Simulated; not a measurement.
# Relaxing RbTe₆

All numbers below come from DFT PBE, scalar-relativistic, plane waves, PAW. Cutoff 420 eV, Γ-centred k mesh, Gaussian smearing, no spin polarisation in the final step.

This is the end of a relaxation of cell and atoms.

```xyz
14
Lattice="6.1412 -3.6775 0.0000 6.1412 3.6775 0.0000 -4.8136 0.0000 11.7300" Properties=species:S:1:pos:R:3 pbc="T T T"
Rb    4.9378   -0.8613    2.9325
Rb    2.5310    0.8613    8.7975
Te    8.8965   -0.1184    1.7290
Te    0.9791   -0.1184    4.1360
Te    1.8103    0.4334    1.0690
Te    8.0653    0.4334    4.7960
Te    5.6585   -0.4334   10.6610
Te   -0.5965   -0.4334    6.9340
Te    6.8296    1.4943    0.6494
Te    3.0460    1.4943    5.2156
Te    0.6392   -1.4943   11.0806
Te    4.4228   -1.4943    6.5144
Te    6.4897    0.1184    7.5940
Te   -1.4277    0.1184   10.0010
```

Formation energies are uncorrected and refer to the elements' standard structures at the same level.

Problem. What space group does it have?

Solution. C2/c (No. 15). Conventional cell: a = 12.282 Å, b = 7.355 Å, c = 12.679 Å, β = 112.3°. Rb has 8 Te at 3.67–3.86 Å and 4 Te at 4.20–4.27 Å; Te on Wyckoff site f (4 atoms of the primitive cell) is coordinated by 1 Te at 2.84 Å and 3 Te at 3.23–3.33 Å; around Te on Wyckoff site f (4 atoms of the primitive cell) lie 1 Te at 2.88 Å and 2 Te at 3.23 Å (next Te at 3.33 Å); around Te on Wyckoff site f (4 atoms of the primitive cell) lie 2 Te at 2.84–2.88 Å.

Problem. What is its formation energy per atom?

Solution. -0.25 eV/atom.

Problem. Is it a metal?

Solution. Yes, bands cross the Fermi level on the 6×6×4 mesh.

The final run used a 6×6×4 mesh on its 14-atom cell and 0.10 eV smearing. For metals, differences of a few meV/atom aren't resolved. Spin–orbit coupling is left out.

Cost: 2 runs of about 39 core-minutes in all, on Arm Neoverse V2 (shared hosts).